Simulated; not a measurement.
## CaTiO3: pressure against volume

CaTiO3, Pm-3m, a = 3.894 Å. The structure is a COD entry; whether it is the stable form wasn't checked. The program: PBE+U, PAW, 420 eV, Γ-centred 8×8×8 mesh on 5 atoms, Gaussian smearing 0.02 eV; U_eff Ti 4.00 eV; no spin polarisation. Shape and atoms are relaxed at each volume; pressure is positive in compression.

```
V (Å³/atom) P (GPa)
     10.388    29.14
     10.743    20.03
     11.097    12.27
     11.451     5.66
     11.805     0.02
     12.159        ?
     12.513    -8.92
     12.985   -13.49
```

Take V0 = 11.805 Å³/atom, count pressures from its P0 = 0.02 GPa, fit the third-order Birch–Murnaghan form to the other rows, and predict the missing pressure.

With the Eulerian strain f = ½[(V0/V)^(2/3) − 1] and y = (P − P0)/[3f(1 + 2f)^(5/2)], the form is the line y = B0 + 1.5 B0 (B0′ − 4) f. Rows (f, y): 0.04449, 176.3; 0.03243, 175.8; 0.02105, 175.0; 0.01025, 174.3; -0.01904, 172.5; -0.03077, 171.5. Means f = 0.009735, y = 174.23; Σ(Δf)² = 0.004320, ΣΔfΔy = 0.2767; the slope is their ratio. y = 173.6 + 64.05 f GPa, so B0 = 173.6 GPa and B0′ = 4 + 2 × (64.05)/(3 × 173.6) = 4.25. At V = 12.159, f = -0.00975, y = 172.98 and P = -4.80 GPa. The run gave -4.81 GPa, so the fit is 0.01 GPa too high, within the rms miss on the fitted rows (0.01 GPa).

Symmetry holds off the tilts and polar distortions that many cubic perovskites undergo.

Cost: 8 runs of about 3.9 core-minutes in all, on Arm Neoverse V1 (shared hosts).